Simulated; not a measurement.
## AlAg: vacancy hop by nudged elastic band

Input:

```yaml
crystal:
  lattice:
    - [5.90768915, -5.8e-07, -1.1e-07]
    - [-2.95384407, 5.11620917, -4.0e-08]
    - [-1.47692204, 0.85270179, 8.89624601]
  atoms:
    - { symbol: Al, position: [0.18918644, 0.30824787, 0.12534648] }
    - { symbol: Al, position: [0.31153326, 0.18368492, 0.8775128] }
    - { symbol: Ag, position: [0.4414692, 0.05771307, 0.63640552] }
    - { symbol: Ag, position: [0.06272912, 0.44142985, 0.36961985] }
    - { symbol: Al, position: [0.18435563, 0.80762224, 0.12054397] }
    - { symbol: Ag, position: [0.43804241, 0.56422839, 0.63349256] }
    - { symbol: Ag, position: [0.05945705, 0.93905204, 0.36315062] }
    - { symbol: Al, position: [0.68651283, 0.30929292, 0.12416991] }
    - { symbol: Al, position: [0.81815164, 0.18860363, 0.87869432] }
    - { symbol: Ag, position: [0.93714257, 0.05485777, 0.63161023] }
    - { symbol: Ag, position: [0.55808445, 0.44012563, 0.36738148] }
    - { symbol: Al, position: [0.68976107, 0.82008912, 0.12541818] }
    - { symbol: Al, position: [0.81374239, 0.68634882, 0.87323188] }
    - { symbol: Ag, position: [0.93798196, 0.56333141, 0.63200149] }
    - { symbol: Ag, position: [0.56473371, 0.93687273, 0.36642424] }
kpoints:
  mp_grid: { grid: [3, 3, 2] }
magnetization:
  spin_polarized: false
scf:
  occupations: { method: cold, width: 0.15 }
hamiltonian:
  pseudopotentials: { kind: paw }
  xc: pbe
basis:
  ecutwfc: 420
neb:
  images: 3
  relax_end_points: true
  climbing: true
  f_tol: 0.05
  max_iterations: 40
  order_check: false
  final_atoms:
    - { symbol: Al, position: [0.18918644, 0.30824787, 0.12534648] }
    - { symbol: Al, position: [0.31153326, 0.18368492, 0.8775128] }
    - { symbol: Ag, position: [0.4414692, 0.05771307, 0.63640552] }
    - { symbol: Ag, position: [0.06272912, 0.44142985, 0.36961985] }
    - { symbol: Al, position: [0.18435563, 0.80762224, 0.12054397] }
    - { symbol: Ag, position: [0.43804241, 0.56422839, 0.63349256] }
    - { symbol: Ag, position: [0.05945705, 0.93905204, 0.36315062] }
    - { symbol: Al, position: [0.68651283, 0.30929292, 0.12416991] }
    - { symbol: Al, position: [1.31141338, 0.69240788, 0.87857728] }
    - { symbol: Ag, position: [0.93714257, 0.05485777, 0.63161023] }
    - { symbol: Ag, position: [0.55808445, 0.44012563, 0.36738148] }
    - { symbol: Al, position: [0.68976107, 0.82008912, 0.12541818] }
    - { symbol: Al, position: [0.81374239, 0.68634882, 0.87323188] }
    - { symbol: Ag, position: [0.93798196, 0.56333141, 0.63200149] }
    - { symbol: Ag, position: [0.56473371, 0.93687273, 0.36642424] }
```

Launch command:

```bash
dft run input.yaml --threads 4 --pin off --max-ram 8192MiB --backend cpu --events-out ev --progress --plain --runs-dir out
```

Origin of the cell: a database entry, scaled a little.

The cell is 2×2×1 cells of AlAg with one Al taken out; atom 9 (Al) hops into the empty site, 2.95 Å away before the end points are relaxed. All atoms were shaken by about 0.02 Å first.

Output (shortened):

```
SCF iter   1: F=—  HF=-64486.936308 eV  Δρ=3.10e-3  dr2=7.10e-2  defer=5
SCF iter   2: F=—  HF=-64486.929257 eV  S|Δr|=    0.00e0  Δρ=1.94e-3  dr2=3.22e-2  defer=5
SCF iter   3: F=—  HF=-64486.921211 eV  S|Δr|=    0.00e0  Δρ=5.87e-4  dr2=1.34e-3  defer=5
[… 3 lines left out …]
SCF iter   7: F=—  HF=-64486.921072 eV  S|Δr|=    0.00e0  Δρ=1.55e-5  dr2=1.05e-6  defer=5
SCF iter   8: F=—  HF=-64486.921072 eV  S|Δr|=    0.00e0  Δρ=5.19e-6  dr2=1.85e-7  defer=5
SCF iter   9: F=-64486.921072 eV  HF=-64486.921072 eV  S|Δr|=    0.00e0  Δρ=2.11e-6  dr2=2.94e-8
NEB iter   1: max|band force component| = 2.138e0 eV/Å  barrier→ = 1.1280 eV  barrier← = 1.1280 eV  Δτ_max = 0.1557 Å  (48 SCF iters)
NEB iter   2: max|band force component| = 5.410e-1 eV/Å  barrier→ = 0.5550 eV  barrier← = 0.5550 eV  Δτ_max = 0.0902 Å  (27 SCF iters)
NEB iter   3: max|band force component| = 1.094e-1 eV/Å  barrier→ = 0.4748 eV  barrier← = 0.4748 eV  CI = image 2  Δτ_max = 0.0431 Å  (25 SCF iters)
NEB iter   4: max|band force component| = 4.505e-2 eV/Å  barrier→ = 0.4651 eV  barrier← = 0.4651 eV  CI = image 2  Δτ_max = 0.0149 Å  (22 SCF iters)
NEB iter   5: max|band force component| = 3.917e-2 eV/Å  barrier→ = 0.4640 eV  barrier← = 0.4640 eV  CI = image 2  Δτ_max = 0.0000 Å  (6 SCF iters)
--- NEB band (5 images, 5 band iterations, 128 SCF iterations, 65 more in tests of the images' electronic states and relaxations of end points) ---
  forward barrier  = 0.464040 eV
  backward barrier = 0.464028 eV
  lagrangian_above_aufbau_ev (what the smearing adds, to first order; not taken off the barriers): saddle image -0.000542 eV, end points +0.003684 and +0.003736 eV
  climbing image's point = of an order that was not read
  energies are F+E_penalty+E_count in eV, relative to image 0
  image     s (Å)  Δ vs image 0  max|band force component| (eV/Å)
      0    0.0000      0.000000                                 —
      1    0.7939      0.218469                          3.360e-2
  *   2    1.5930      0.464040                          1.293e-2
      3    2.3970      0.216033                          3.917e-2
      4    3.1940      0.000012                                 —
```

The converged band:

```
image  path over all atoms (Å)  ΔF (eV)  Al x     y  z (Å)
    0                     0.00    0.000  2.96  1.71   7.79
    1                     0.79    0.218  3.30  2.30   7.82
    2                     1.59    0.464  3.70  2.98   7.80
    3                     2.40    0.216  4.09  3.67   7.82
    4                     3.19    0.000  4.43  4.26   7.80
```

Relaxed start, forces in eV/Å:

```xyz
15
Lattice="5.908 0.000 0.000 -2.954 5.116 0.000 -1.477 0.853 8.896" Properties=species:S:1:pos:R:3:forces:R:3 pbc="T T T" image=0
Al    0.010    1.668    1.051   -0.004    0.002   -0.001
Al    0.017    1.683    7.813    0.002    0.002   -0.003
Ag    1.479    0.839    5.664   -0.001   -0.001    0.003
Ag   -1.483    2.562    3.264    0.000   -0.004   -0.001
Al   -1.496    4.270    1.072    0.001    0.002    0.001
Ag   -0.013    3.415    5.686   -0.001    0.001   -0.001
Ag   -2.950    5.113    3.258    0.000    0.002   -0.002
Al    2.953    1.704    1.072   -0.004    0.004    0.006
Al    2.962    1.706    7.794    0.000   -0.003    0.001
Ag    4.442    0.846    5.679    0.000   -0.001    0.001
Ag    1.474    2.557    3.239   -0.001    0.002    0.003
Al    1.510    4.278    1.051   -0.001   -0.005    0.000
Al    1.494    4.260    7.814    0.005   -0.005   -0.007
Ag    2.962    3.416    5.664    0.003    0.001    0.001
Ag   -0.006    5.116    3.264   -0.001    0.002   -0.001
```

Highest image (2), forces in eV/Å:

```xyz
15
Lattice="5.908 0.000 0.000 -2.954 5.116 0.000 -1.477 0.853 8.896" Properties=species:S:1:pos:R:3:forces:R:3 pbc="T T T" image=2
Al    0.198    1.589    1.184   -0.005    0.003   -0.013
Al    0.202    1.587    7.831   -0.007    0.004    0.004
Ag    1.444    0.870    5.612   -0.001    0.000    0.001
Ag   -1.490    2.564    3.275   -0.001    0.001   -0.002
Al   -1.396    4.146    1.021    0.001   -0.005   -0.001
Ag   -0.171    3.439    5.766   -0.001    0.000    0.001
Ag   -2.916    5.109    3.223   -0.003   -0.004   -0.003
Al    3.095    1.691    1.021    0.004    0.002   -0.001
Al    3.700    2.979    7.802   -0.002    0.001    0.004
Ag    4.320    0.985    5.766   -0.001    0.000    0.001
Ag    1.500    2.526    3.223    0.003    0.004   -0.003
Al    1.508    4.244    1.039    0.008   -0.004    0.000
Al    1.283    4.373    7.776    0.000    0.000    0.005
Ag    2.728    3.540    5.544    0.001   -0.001    0.009
Ag    0.064    5.078    3.302    0.003   -0.002   -0.002
```

Relaxed end, forces in eV/Å:

```xyz
15
Lattice="5.908 0.000 0.000 -2.954 5.116 0.000 -1.477 0.853 8.896" Properties=species:S:1:pos:R:3:forces:R:3 pbc="T T T" image=4
Al    0.032    1.718    1.053   -0.005   -0.004   -0.005
Al    0.016    1.701    7.811    0.003    0.001    0.006
Ag    1.485    0.857    5.666    0.001    0.001   -0.003
Ag   -1.486    2.560    3.262    0.001    0.000    0.003
Al   -1.482    4.264    1.072   -0.007    0.005    0.004
Ag    0.008    3.404    5.679   -0.002    0.001    0.000
Ag   -2.958    5.117    3.242   -0.002    0.000   -0.005
Al    2.932    1.716    1.069    0.005   -0.003    0.001
Al    4.430    4.261    7.797    0.009   -0.005   -0.008
Ag    4.417    0.859    5.683   -0.002    0.000    0.002
Ag    1.479    2.556    3.258   -0.003    0.001    0.005
Al    1.480    4.226    1.052    0.001    0.007   -0.004
Al    1.486    4.249    7.811    0.001   -0.002    0.005
Ag    2.952    3.399    5.666    0.000   -0.001   -0.004
Ag   -0.008    5.121    3.263    0.000   -0.002    0.003
```

Barrier of this path: 0.46 eV forwards, 0.46 eV backwards, after 5 band iterations.

Caveats: no moments, though an odd count or open d shells may carry them; the k mesh is coarse if the cell is a metal; a small cell with a neutral vacancy and no spin, whose shape can make like sites unlike; the cell is held at a rescaled volume, and strain moves barriers; the hop was drawn among near neighbours and need not be the easiest path; few images and a loose tolerance, and neither the top nor the ends were tested for their order.

Time: 3.6 min on 4 threads of Arm Neoverse V1 (shared host), peak memory 1.5 GiB, from the program's own first density.
